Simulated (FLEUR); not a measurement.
# TiAs (P6_3/mmc) in FLEUR: further runs

One crystal, TiAs, is run at these levels: PBEsol+U; tasks: single point.

Everything below comes from runs of FLEUR MaX-R8.1 (later development tree). Logs are shortened: lines on timing, memory, paths and dates and some standing lists are left out, and cuts for length are marked.

## Step 1: The crystal as given

It takes space group P6_3/mmc (No. 194, hexagonal). Conventional cell: a = 3.680 Å, b = 3.680 Å, c = 6.024 Å, α = 90.00°, β = 90.00°, γ = 120.00°. Around As (site symmetry -6m2) lie 6 Ti at 2.60 Å. Ti (site symmetry -3m) has 6 As at 2.60 Å as nearest neighbours.

The cell is a database's computed one.

## Step 2: Single point, PBEsol+U

Contents of inp.xml:

```xml
<?xml version="1.0" encoding="UTF-8" standalone="no"?>
<fleurInput fleurInputVersion="0.39">
   <comment>
      TiAs                                                                                                
   </comment>
   <calculationSetup>
      <cutoffs Kmax="4.34" Gmax="13.4" GmaxXC="13.4" numbands="0"/>
      <scfLoop itmax="100" minDistance="0.0002" maxIterBroyd="50" imix="Anderson" alpha="0.05" precondParam="0.0" spinf="2.0" sdNocoIR="T"/>
      <coreElectrons ctail="T" frcor="F" kcrel="0" coretail_lmax="0"/>
      <xcFunctional name="PBEs" relativisticCorrections="F"/>
      <magnetism jspins="1"/>
      <soc l_soc="F" theta="0.0" phi="0.0" spav="F"/>
      <expertModes spex="0" secvar="F"/>
      <geometryOptimization l_f="F" forcealpha="1.0" forcemix="BFGS" epsdisp="0.00001" epsforce="0.00001"/>
      <ldaU l_linMix="F" mixParam="0.05" spinf="1.0"/>
   </calculationSetup>
   <cell>
      <bzIntegration valenceElectrons="66.0" mode="hist" fermiSmearingEnergy="0.00183747">
         <kPointListSelection listName="default-1"/>
         <!-- k-points included here -->
         <xi:include xmlns:xi="http://www.w3.org/2001/XInclude" href="kpts.xml"> </xi:include>
      </bzIntegration>
      <!-- symmetry operations included here -->
      <xi:include xmlns:xi="http://www.w3.org/2001/XInclude" href="sym.xml"> </xi:include>
      <bulkLattice scale="1.0">
         <bravaisMatrix>
            <row-1>    6.9545464663337597     0.0000000000000000     0.0000000000000000</row-1>
            <row-2>   -3.4772732331668799     6.0228139116534063     0.0000000000000000</row-2>
            <row-3>    0.0000000000000000     0.0000000000000000    11.3830809713799539</row-3>
         </bravaisMatrix>
      </bulkLattice>
   </cell>
   <atomSpecies>
      <species name="Arsenic (As)" element="As" atomicNumber="33">
[... 18 lines left out ...]
         <atomicCutoffs lmax="9" lnonsphr="9"/>
         <electronConfig flipSpins="F">
            <coreConfig>(1s1/2) (2s1/2) (2p1/2) (2p3/2)</coreConfig>
            <valenceConfig>(3s1/2) (3p1/2) (3p3/2) (4s1/2) (3d3/2) (3d5/2)</valenceConfig>
            <stateOccupation state="(3d3/2)" spinUp="0.400000" spinDown="0.400000"/>
            <stateOccupation state="(3d5/2)" spinUp="0.600000" spinDown="0.600000"/>
         </electronConfig>
         <energyParameters s="4" p="4" d="3" f="4"/>
         <ldaU l="2" U="5" J="0.0" l_amf="F"/>
         <lo type="SCLO" l="0" n="3" eDeriv="0"/>
         <lo type="SCLO" l="1" n="3" eDeriv="0"/>
         <lo type="SCLO" l="1" n="3" eDeriv="1"/>
         <lo type="SCLO" l="3" n="4" eDeriv="2"/>
      </species>
   </atomSpecies>
   <atomGroups>
      <atomGroup species="Arsenic (As)">
         <relPos label="                   1">1.000/3.000 -1.000/3.000 1.000/4.000</relPos>
         <relPos label="                   2">-1.000/3.000 1.000/3.000 -1.000/4.000</relPos>
         <force calculate="T" relaxXYZ="TTT"/>
      </atomGroup>
      <atomGroup species="Titanium (Ti)">
         <relPos label="                   3">.0000000000 .0000000000 .0000000000</relPos>
         <relPos label="                   4">.0000000000 .0000000000 1.000/2.000</relPos>
         <force calculate="T" relaxXYZ="TTT"/>
      </atomGroup>
   </atomGroups>
   <output dos="F" band="F" slice="F">
      <checks vchk="F" cdinf="F"/>
      <bandDOS minEnergy="-.5*Htr" maxEnergy="0.5*Htr" sigma="0.015" storeEVData="T"/>
      <vacuumDOS vacdos="F" integ="F" star="F" nstars="0" locx1="0.0" locy1="0.0" locx2="0.0" locy2="0.0" nstm="0" tworkf="0.0"/>
      <unfoldingBand unfoldBand="F" supercellX="1" supercellY="1" supercellZ="1"/>
      <plotting iplot="0" polar="F">
         <plot TwoD="T" vec1="  1.0  0.0  0.0" vec2="  0.0  1.0  0.0" vec3="  0.0  0.0  1.0" zero="  0.0  0.0  0.0" file="plot"/>
      </plotting>
      <chargeDensitySlicing numkpt="0" minEigenval="0.0" maxEigenval="0.0" nnne="0" pallst="F"/>
      <specialOutput eonly="F"/>
      <moessbauerParams electricFieldGradient="T" isomerShift="T" coreHyperfine="T" valenceHyperfine="T"/>
      <magneticCircularDichroism mcd="F" energyLo="-10.0" energyUp="0.0"/>
   </output>
  <!-- We include the file relax.xml here to enable relaxations (see documentation) -->
  <xi:include xmlns:xi="http://www.w3.org/2001/XInclude" href="relax.xml"> <xi:fallback/> </xi:include>
</fleurInput>
```

Contents of crystal.txt:

```
TiAs
&input cartesian=F /
3.6801875022  0.0000000000  0.0000000000
-1.8400937511  3.1871358676  0.0000000000
0.0000000000  0.0000000000  6.0236670400
1.8897261246
1.0 1.0 1.0

4
33 0.3333333334  0.6666666668  0.2500000000
33 0.6666666668  0.3333333334  0.7500000000
22 0.0000000001  0.0000000001  0.0000000000
22 0.0000000001  0.0000000001  0.5000000000

&kpt div1=6 div2=6 div3=4 gamma=T /
```

Potentials or basis: all-electron, FLAPW.

On the command line:

```console
> inpgen -f crystal.txt -profile fastHighL
> # inp.xml edited to the form shown
> fleur_MPI
```

Log:

```text
Welcome to FLEUR        (www.flapw.de)
      MaX-Release 8.1          (www.max-centre.eu)

 ========== k-point set info ==========
 Selected k-point list: default-1
 k-point list type: mesh
 6 x 6 x 4
 Number of k points: 21

 ------------Calculation Setup---------------------------
 Number of MPI-tasks      :            1
 Number of PE/node        :            1
 Number of OMP-threads    :            1
 Most efficient MPI parallelization for:
           1           3           7          21
 Additional eigenvalue parallelization possible
 Number of basis functions:          837
 Approximate size of matrices (H+S) per k-point:         0.010 GB
 --------------------------------------------------------
 no density matrix found ... skipping LDA+U
 Reset of history
 Iteration:     1   Distance:       7.68154760 me/bohr^3
 Iteration:     2   Distance:      10.95860576 me/bohr^3
 Iteration:     3   Distance:       9.52853574 me/bohr^3
 Iteration:     4   Distance:       4.75317440 me/bohr^3
 Iteration:     5   Distance:       7.81421663 me/bohr^3
 Iteration:     6   Distance:       1.71064759 me/bohr^3
 Iteration:     7   Distance:       1.68302994 me/bohr^3
 Iteration:     8   Distance:       0.47285650 me/bohr^3
 Iteration:     9   Distance:       0.44764608 me/bohr^3
 Iteration:    10   Distance:       0.08963796 me/bohr^3
 Iteration:    11   Distance:       0.08498423 me/bohr^3
 Iteration:    12   Distance:       0.04831301 me/bohr^3
 Iteration:    13   Distance:       0.01175396 me/bohr^3
 Iteration:    14   Distance:       0.01159153 me/bohr^3
 Iteration:    15   Distance:       0.00322259 me/bohr^3
 Iteration:    16   Distance:       0.00273735 me/bohr^3
 Iteration:    17   Distance:       0.00049825 me/bohr^3
 Iteration:    18   Distance:       0.00014905 me/bohr^3

 ********************************************************************
 Run finished successfully
 Stop message:
   all done
 ********************************************************************
```

Run time: 2 min. Hardware: 1 thread of Intel Xeon Platinum 8259CL at 2.50GHz (Skylake/Cascade Lake), shared host; peak memory 0.08 GiB.

Results:

```yaml
Free_energy: -169380.5505 eV
Band_gap_on_the_k_mesh: none (metal or under the smearing width)
Valence_electrons_inside_the_program's_atomic_spheres: As 19.30; Ti 9.95 (radii As 2.26, Ti 2.26 bohr)
```

Eigenvalues of the final occupation matrices:
| site | spin | trace | eigenvalues |
| --- | --- | --- | --- |
| atom type 2 | 1 | 1.68 | 0.21 0.21 0.39 0.39 0.48 |

Core levels (eV from the Fermi level):
| atom | levels |
| --- | --- |
| 1 As | 1s1/2 -11701.5, 2s1/2 -1479.9, 2p1/2 -1322.0, 2p3/2 -1285.5, 3s1/2 -184.7 |
| 2 As | 1s1/2 -11701.5, 2s1/2 -1479.9, 2p1/2 -1322.0, 2p3/2 -1285.5, 3s1/2 -184.7 |
| 3 Ti | 1s1/2 -4858.5, 2s1/2 -532.8, 2p1/2 -444.4, 2p3/2 -438.6 |
| 4 Ti | 1s1/2 -4858.5, 2s1/2 -532.8, 2p1/2 -444.4, 2p3/2 -438.6 |

Caveat: U without spin polarisation on a metal has little footing; the U is typed as a test and isn't derived for this compound.

## Step 3: Single point, PBEsol+U

Changes to inp.xml since step 2:

```diff
@@ -60,3 +60,3 @@
          <energyParameters s="4" p="4" d="3" f="4"/>
-         <ldaU l="2" U="5" J="0.0" l_amf="F"/>
+         <ldaU l="2" U="6" J="0.0" l_amf="F"/>
          <lo type="SCLO" l="0" n="3" eDeriv="0"/>
```

crystal.txt is that of step 2.

Potentials or basis: all-electron, FLAPW.

On the command line:

```console
> inpgen -f crystal.txt -profile fastHighL
> # inp.xml edited to the form shown
> fleur_MPI
```

It took 2.9 min on 1 thread of Intel Xeon Platinum 8259CL at 2.50GHz (Skylake/Cascade Lake), shared host; peak memory 0.09 GiB.

Results (log left out):

```
Free energy                                           : -169379.1970 eV
Band gap on the k mesh                                : none (metal or under the smearing width)
Valence electrons inside the program's atomic spheres : As 19.31; Ti 9.93 (radii As 2.26, Ti 2.26 bohr)
```

Levels at points of the mesh, in eV from the Fermi level:
```tsv
k point	band 30	band 31	band 32	band 33	band 34	band 35	band 36	band 37
(0.00, 0.00, 0.00)	-1.70	-0.01	-0.01	0.03	0.03	0.30	0.33	0.33
(0.00, 0.00, 0.50)	-2.23	-2.23	-2.23	0.62	0.62	0.67	0.67	0.67
(0.00, 0.50, 0.00)	-3.65	-3.12	-2.00	-1.75	0.67	1.03	1.24	1.42
(0.00, 0.50, 0.50)	-2.98	-2.64	-2.64	-0.44	-0.44	1.52	1.52	1.53
```

Eigenvalues of the final occupation matrices:
```csv
site,spin,trace,eigenvalues
atom type 2,1,1.65,0.19 0.19 0.38 0.38 0.51
```

Core levels (eV from the Fermi level):
| atom | levels |
| --- | --- |
| 1 As | 1s1/2 -11701.6, 2s1/2 -1479.9, 2p1/2 -1322.0, 2p3/2 -1285.5, 3s1/2 -184.8 |
| 2 As | 1s1/2 -11701.6, 2s1/2 -1479.9, 2p1/2 -1322.0, 2p3/2 -1285.5, 3s1/2 -184.8 |
| 3 Ti | 1s1/2 -4858.9, 2s1/2 -533.2, 2p1/2 -444.7, 2p3/2 -439.0 |
| 4 Ti | 1s1/2 -4858.9, 2s1/2 -533.2, 2p1/2 -444.7, 2p3/2 -439.0 |

Caveat: U without spin polarisation on a metal has little footing; the U is typed as a test and isn't derived for this compound.
